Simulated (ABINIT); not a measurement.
# SmS (Fm-3m) in ABINIT: notebook

Runs on SmS. Level: LDA. Tasks: relaxation of cell and atoms, single point.

Program: ABINIT 10.8.3 (patched build). These are calculated values, not measurements. Logs are shortened: lines on timing, memory, paths and dates and some standing lists are left out, and cuts for length are marked. The log counts tension as positive stress, the text compression.

### Step 1. The crystal as given

Symmetry: Fm-3m, No. 225, cubic system. The conventional cell has a = 5.880 Å, b = 5.880 Å, c = 5.880 Å, α = 90.00°, β = 90.00°, γ = 90.00°. Sm (site symmetry m-3m) is surrounded by 6 S at 2.94 Å. S (site symmetry m-3m) has 6 Sm at 2.94 Å as nearest neighbours.

### Step 2. Relaxation of cell and atoms, LDA, collinear spin, ferromagnetic start

File run.abi:

```
# Pseudopotentials
pp_dirpath "./"
pseudos "Sm.LDA_PW-JTH.xml, S.LDA_PW-JTH.xml"

# Structure
acell 3*1.0 Angstrom
rprim
     0.0000000000     2.9400000000     2.9400000000
     2.9400000000     0.0000000000     2.9400000000
     2.9400000000     2.9400000000     0.0000000000
ntypat 2
znucl 62 16
natom 2
typat 1 2
chkprim 0
chksymtnons 0
tolsym 1.0e-6
xred
            1/2            1/2            1/2
            0.0            0.0            0.0

# Plane-wave basis
ecut 20.0
pawecutdg 40.0
ecutsm 0.5

# k points
kptopt 1
ngkpt 6 6 6
nshiftk 1
shiftk 0.0 0.0 0.0

# Exchange and correlation
ixc 7

# Bands and occupations
nband 20
occopt 3
tsmear 0.05 eV

# Spin
nsppol 2
spinat
     0.0000000000     0.0000000000     5.0000000000
     0.0000000000     0.0000000000     0.0000000000

# SCF cycle
nstep 80
tolvrs 1.0e-10

# Output
iomode 3
prteig 0
prtebands 0
prtwf 0
prtden 0

# Relaxation
ionmov 2
optcell 2
ntime 50
tolmxf 2.0e-5
dilatmx 1.08
```

Potentials or basis: JTH PAW LDA v2.0.

On the command line:

```sh
$ mpirun --bind-to none -np 4 abinit run.abi > log 2>&1
```

run.abo:

```text
.Version 10.8.3 of ABINIT
 Symmetries : space group Fm -3 m (#225); Bravais cF (face-center cubic)
================================================================================
 Values of the parameters that define the memory need of the present run
     intxc =       0    ionmov =       2      iscf =      17    lmnmax =      32
     lnmax =       8     mgfft =      36  mpssoang =       4    mqgrid =    3001
     natom =       2  nloc_mem =       2    nspden =       2   nspinor =       1
    nsppol =       2      nsym =      48    n1xccc =       1    ntypat =       2
    occopt =       3   xclevel =       1
       mpw =        1873          nfft =       46656          nkpt =          16
Pmy_natom=         1
 PAW method is used; the additional fine FFT grid is defined by:
   mgfftf=        50    nfftf =    125000
================================================================================
================================================================================

--------------------------------------------------------------------------------
------------- Echo of variables that govern the present computation ------------
--------------------------------------------------------------------------------
 -outvars: echo values of preprocessed input variables --------
            acell      1.8897261259E+00  1.8897261259E+00  1.8897261259E+00 Bohr
              amu      1.50360000E+02  3.20660000E+01
          chkprim           0
      chksymtnons           0
          dilatmx      1.08000000E+00
             ecut      2.00000000E+01 Hartree
           ecutsm      5.00000000E-01 Hartree
           ionmov           2
              ixc           7
         kptrlatt        6    0    0      0    6    0      0    0    6
          kptrlen      4.71424822E+01
            natom           2
            nband          20
            ngfft          36      36      36
          ngfftdg          50      50      50
             nkpt          16
           nspden           2
           nsppol           2
            nstep          80
             nsym          48
            ntime          50
           ntypat           2
           occopt           3
          optcell           2
        pawecutdg      4.00000000E+01 Hartree
           prtden           0
        prtebands           0
           prteig           0
            prtwf           0
            rprim      0.0000000000E+00  2.9400000000E+00  2.9400000000E+00
                       2.9400000000E+00  0.0000000000E+00  2.9400000000E+00
                       2.9400000000E+00  2.9400000000E+00  0.0000000000E+00
          spgroup         225
           spinat      0.0000000000E+00  0.0000000000E+00  5.0000000000E+00
                       0.0000000000E+00  0.0000000000E+00  0.0000000000E+00
           tolmxf      2.00000000E-05
           tolsym      1.00000000E-06
           tolvrs      1.00000000E-10
           tsmear      1.83746611E-03 Hartree
            typat      1  2
           useylm           1
           xangst      2.9400000000E+00  2.9400000000E+00  2.9400000000E+00
                       0.0000000000E+00  0.0000000000E+00  0.0000000000E+00
            xcart      5.5557948102E+00  5.5557948102E+00  5.5557948102E+00
                       0.0000000000E+00  0.0000000000E+00  0.0000000000E+00
             xred      5.0000000000E-01  5.0000000000E-01  5.0000000000E-01
                       0.0000000000E+00  0.0000000000E+00  0.0000000000E+00
            znucl       62.00000   16.00000

================================================================================

 chkinp: Checking input parameters for consistency.

================================================================================
== DATASET  1 ==================================================================

--- !DatasetInfo
iteration_state: {dtset: 1, }
dimensions: {natom: 2, nkpt: 16, mband: 20, nsppol: 2, nspinor: 1, nspden: 2, mpw: 1873, }
cutoff_energies: {ecut:  20.0, pawecutdg:  40.0, }
electrons: {nelect:   2.20000000E+01, charge:   0.00000000E+00, occopt:   3.00000000E+00, tsmear:   1.83746611E-03, }
meta: {optdriver: 0, ionmov: 2, optcell: 2, iscf: 17, paral_kgb: 0, }
...

 Exchange-correlation functional for the present dataset will be:
  LDA: Perdew-Wang 92 LSD fit to Ceperley-Alder data - ixc=7
  J.P.Perdew and Y.Wang, PRB 45, 13244 (1992)

 Real(R)+Recip(G) space primitive vectors, cartesian coordinates (Bohr,Bohr^-1):
 R(1)=  0.0000000  5.5557948  5.5557948  G(1)= -0.0899961  0.0899961  0.0899961
[... 30 lines left out ...]
 Compensation charge density is not taken into account in XC energy/potential

   1.59290785E+03                                ecore*ucvol(ha*bohr**3)
--------------------------------------------------------------------------------

================================================================================

=== [ionmov= 2] Broyden-Fletcher-Goldfarb-Shanno method (forces)
================================================================================

--- Iteration: ( 1/50) Internal Cycle: (1/1)
--------------------------------------------------------------------------------

---SELF-CONSISTENT-FIELD CONVERGENCE--------------------------------------------
[... 684 lines left out ...]
 Difference of energy with previous step (new-old):
           Absolute (Ha)=-1.20125E-08
           Relative     =-1.29483E-10

 At Broyd/MD step   6, gradients are converged :
  max grad (force/stress) = 4.6669E-07 < tolmxf= 2.0000E-05 ha/bohr (free atoms)

================================================================================

 ----iterations are completed or convergence reached----

 Mean square residual over all n,k,spin=   32.474E-10; max=  19.022E-07
 reduced coordinates (array xred) for    2 atoms
       0.500000000000      0.500000000000      0.500000000000
       0.000000000000      0.000000000000      0.000000000000
 rms dE/dt=  0.0000E+00; max dE/dt=  0.0000E+00; dE/dt below (all hartree)
    1       0.000000000000      0.000000000000      0.000000000000
    2       0.000000000000      0.000000000000      0.000000000000

 cartesian coordinates (angstrom) at end:
    1      2.80865042102092     2.80865042102092     2.80865042102092
    2      0.00000000000000     0.00000000000000     0.00000000000000

 cartesian forces (hartree/bohr) at end:
    1     -0.00000000000000    -0.00000000000000    -0.00000000000000
    2     -0.00000000000000    -0.00000000000000    -0.00000000000000
 frms,max,avg= 0.0000000E+00 0.0000000E+00   0.000E+00  0.000E+00  0.000E+00 h/b

 cartesian forces (eV/Angstrom) at end:
    1     -0.00000000000000    -0.00000000000000    -0.00000000000000
    2     -0.00000000000000    -0.00000000000000    -0.00000000000000
 frms,max,avg= 0.0000000E+00 0.0000000E+00   0.000E+00  0.000E+00  0.000E+00 e/A
 length scales=  7.506051731308  7.506051731308  7.506051731308 bohr
              =  3.972031517373  3.972031517373  3.972031517373 angstroms
 Fermi (or HOMO) energy (hartree) =   0.22518   Average Vxc (hartree)=  -0.39718
 Magnetization (Bohr magneton)=  5.76550731E+00
 Total spin up =  1.38827537E+01   Total spin down =  8.11724635E+00
 Eigenvalues (hartree) for nkpt=  16  k points, SPIN UP:
 kpt#   1, nband= 20, wtk=  0.00463, kpt=  0.0000  0.0000  0.0000 (reduced coord)
  -1.24282   -0.48809   -0.48809   -0.48809   -0.28244    0.12197    0.12197    0.12197
   0.21409    0.22313    0.22313    0.22313    0.24378    0.24378    0.24378    0.25315
   0.25315    0.25315    0.29064    0.29820
      occupation numbers for kpt#   1
   1.00000    1.00000    1.00000    1.00000    1.00000    1.00000    1.00000    1.00000
   0.99762    0.75347    0.75347    0.75347    0.00004    0.00004    0.00004    0.00000
   0.00000    0.00000    0.00000    0.00000
 prteigrs : prtvol=0 or 1, do not print more k-points.

 Eigenvalues (hartree) for nkpt=  16  k points, SPIN DOWN:
 kpt#   1, nband= 20, wtk=  0.00463, kpt=  0.0000  0.0000  0.0000 (reduced coord)
  -1.15565   -0.42063   -0.42063   -0.42063   -0.27990    0.13242    0.13242    0.13242
   0.27639    0.27639    0.27639    0.31405    0.31560    0.31560    0.33421    0.36012
   0.36012    0.36012    0.37057    0.37057
      occupation numbers for kpt#   1
   1.00000    1.00000    1.00000    1.00000    1.00000    1.00000    1.00000    1.00000
   0.00000    0.00000    0.00000    0.00000    0.00000    0.00000    0.00000    0.00000
   0.00000    0.00000    0.00000    0.00000
 prteigrs : prtvol=0 or 1, do not print more k-points.

--- !EnergyTerms
iteration_state     : {dtset: 1, itime: 6, icycle: 1, }
comment             : Components of total free energy in Hartree
kinetic             :  1.60504352310365E+01
hartree             :  1.94244433964774E+01
xc                  : -9.59580520197262E+00
Ewald energy        : -7.29149827439469E+01
psp_core            :  5.32685640750898E+00
local_psp           : -4.83390656007815E+01
PAW spherical_terms : -2.72093916720404E+00
internal            : -9.27690576788823E+01
'-kT*entropy'       : -3.48399459701431E-03
total_energy        : -9.27725416734793E+01
total_energy_eV     : -2.52446946449841E+03
...

--- !EnergyTermsDC
iteration_state     : {dtset: 1, itime: 6, icycle: 1, }
comment             : '"Double-counting" decomposition of free energy'
band_energy         : -3.89885024714976E+00
Ewald energy        : -7.29149827439469E+01
psp_core            :  5.32685640750898E+00
xc_dc               : -1.74895931672191E+01
PAW spherical_terms : -3.79248789081050E+00
internal            : -9.27690576416173E+01
'-kT*entropy'       : -3.48399459701431E-03
total_energy_dc     : -9.27725416362143E+01
total_energy_dc_eV  : -2.52446946348438E+03
...

--- !EnergyTermsWithPAWCore
iteration_state     : {dtset: 1, itime: 6, icycle: 1, }
comment             : 'Components of total free energy, including PAW core contributions'
Total energy        : -1.08184828538916E+04
Total energy DC     : -1.08184828538544E+04
Total energy (eV)   : -2.94385915532769E+05
Total energy DC (eV): -2.94385915531754E+05
...

 Cartesian components of stress tensor (hartree/bohr^3)
  sigma(1 1)=  4.66689516E-09  sigma(3 2)=  0.00000000E+00
  sigma(2 2)=  4.66689516E-09  sigma(3 1)=  0.00000000E+00
  sigma(3 3)=  4.66689516E-09  sigma(2 1)=  0.00000000E+00

-Cartesian components of stress tensor (GPa)         [Pressure= -1.3730E-04 GPa]
- sigma(1 1)=  1.37304796E-04  sigma(3 2)=  0.00000000E+00
- sigma(2 2)=  1.37304796E-04  sigma(3 1)=  0.00000000E+00
- sigma(3 3)=  1.37304796E-04  sigma(2 1)=  0.00000000E+00

== END DATASET(S) ==============================================================
================================================================================

 -outvars: echo values of variables after computation  --------
            acell      7.5060517313E+00  7.5060517313E+00  7.5060517313E+00 Bohr
           etotal     -9.2772541636E+01
            fcart     -0.0000000000E+00 -0.0000000000E+00 -0.0000000000E+00
                      -0.0000000000E+00 -0.0000000000E+00 -0.0000000000E+00
            rprim      0.0000000000E+00  7.0710678119E-01  7.0710678119E-01
                       7.0710678119E-01  0.0000000000E+00  7.0710678119E-01
                       7.0710678119E-01  7.0710678119E-01  0.0000000000E+00
           strten      4.6668951620E-09  4.6668951620E-09  4.6668951550E-09
                       0.0000000000E+00  0.0000000000E+00  0.0000000000E+00
           xangst      2.8086504210E+00  2.8086504210E+00  2.8086504210E+00
                       0.0000000000E+00  0.0000000000E+00  0.0000000000E+00
             xred      5.0000000000E-01  5.0000000000E-01  5.0000000000E-01
                       0.0000000000E+00  0.0000000000E+00  0.0000000000E+00
 Calculation completed.
```

Run time: 2.1 min. Hardware: 4 MPI ranks of Arm Neoverse V1, shared host; peak memory 0.64 GiB.

Results:

| Property | Result |
| --- | --- |
| Free energy | -2524.4695 eV |
| Relaxed volume | 22.16 Å³/atom |
| Relaxed cell | a = 3.972 Å, b = 3.972 Å, c = 3.972 Å, α = 60.00°, β = 60.00°, γ = 60.00° |
| Space group after relaxing (to 0.05 Å) | Fm-3m (No. 225) |
| Energy gained by relaxing | 86.4 meV/atom |
| Ionic steps | 6 |
| Pressure after relaxing | 0.0 GPa |
| Band gap on the k mesh | none (metal or under the smearing width) |
| Net moment | 5.77 μB per cell |
| Site moments | Sm +5.52; S -0.06 μB |

The path:
```tsv
step	energy change (eV)	largest force (eV/Å)	pressure (GPa)	volume (Å³)
1	0.0000	0.0000	-7.55	50.82
2	-0.0514	0.0000	-6.58	49.66
3	-0.1672	0.0000	1.80	43.31
4	-0.1726	0.0000	-0.30	44.49
5	-0.1727	0.0000	-0.01	44.32
6	-0.1727	0.0000	0.00	44.31
```

Final structure:
```
Sm S
1.0
     0.00000    2.80865    2.80865
     2.80865    0.00000    2.80865
     2.80865    2.80865    0.00000
Sm S
1 1
Direct
  0.50000 0.50000 0.50000
  0.00000 0.00000 0.00000
```

Caveat: the magnetic or orbital state may not be the lowest; spin-orbit coupling is left out, which moves the levels of the heavy elements; the volume moved by -13 % from the deposited cell, more than functionals usually miss; without U or exact exchange the f levels are misplaced, which can close gaps and shift moments and volumes.

### Step 3. Single point, LDA, collinear spin, ferromagnetic start (cell relaxed)

File run.abi:

```
# Pseudopotentials
pp_dirpath "./"
pseudos "Sm.LDA_PW-JTH.xml, S.LDA_PW-JTH.xml"

# Structure
acell 3*1.0 Angstrom
rprim
     0.0000000000     2.8086504200     2.8086504200
     2.8086504200     0.0000000000     2.8086504200
     2.8086504200     2.8086504200     0.0000000000
ntypat 2
znucl 62 16
natom 2
typat 1 2
xcart
     5.3075800736     5.3075800736     5.3075800736
     0.0000000000     0.0000000000     0.0000000000
chkprim 0
chksymtnons 0
tolsym 1.0e-6

# Plane-wave basis
ecut 544.227725 eV
pawecutdg 40.0

# k points
kptopt 1
ngkpt 6 6 6
nshiftk 1
shiftk 0.0 0.0 0.0

# Exchange and correlation
ixc 7

# Bands and occupations
nband 20
occopt 3
tsmear 0.00183747

# Spin
nsppol 2
spinat
     0.0000000000     0.0000000000     5.0000000000
     0.0000000000     0.0000000000     0.0000000000

# SCF cycle
nstep 100
tolvrs 1.0e-9

# Output
iomode 3
prtwf 0
prtden 0
prteig 0
prtebands 0
enunit 2
```

Potentials or basis: JTH PAW LDA v2.0.

On the command line:

```sh
$ mpirun --bind-to none -np 4 abinit run.abi > log 2>&1
```

Wall time 23 s (4 MPI ranks of Arm Neoverse V1, shared host); peak memory 0.52 GiB.

Results (log left out):

| Item | Value |
| --- | --- |
| Free energy | -2524.4697 eV |
| Pressure | 0.0 GPa |
| Band gap on the k mesh | none (metal or under the smearing width) |
| Net moment | 5.77 μB per cell |
| Site moments | Sm +5.51; S -0.06 μB |
| Valence electrons inside the program's atomic spheres | Sm 13.53; S 3.62 |

Levels at points of the mesh, in eV from the Fermi level:
Spin up:
```tsv
k point	band 11	band 12	band 13	band 14	band 15	band 16	band 17	band 18
(0.00, 0.00, 0.00)	-0.06	-0.06	0.51	0.51	0.51	0.76	0.76	0.76
(0.50, 0.00, 0.00)	-0.28	-0.12	-0.12	-0.05	-0.05	3.71	3.73	4.03
(0.50, 0.50, 0.00)	-0.18	-0.15	-0.15	-0.06	0.25	0.25	3.18	4.42
```
Spin down:
| k point | band 4 | band 5 | band 6 | band 7 | band 8 | band 9 | band 10 | band 11 | band 12 | band 13 |
| --- | --- | --- | --- | --- | --- | --- | --- | --- | --- | --- |
| (0.00, 0.00, 0.00) | -17.57 | -13.74 | -2.52 | -2.52 | -2.52 | 1.39 | 1.39 | 1.39 | 2.42 | 2.46 |
| (0.50, 0.00, 0.00) | -17.63 | -12.06 | -5.62 | -4.13 | -4.13 | 2.46 | 3.14 | 3.14 | 3.45 | 3.45 |
| (0.50, 0.50, 0.00) | -17.82 | -13.38 | -3.46 | -2.76 | -2.76 | -0.92 | 3.30 | 3.37 | 3.45 | 3.45 |

Caveat: the magnetic or orbital state may not be the lowest; spin-orbit coupling is left out, which moves the levels of the heavy elements; without U or exact exchange the f levels are misplaced, which can close gaps and shift moments and volumes. The state reached can hang on the start; a lower one may exist.
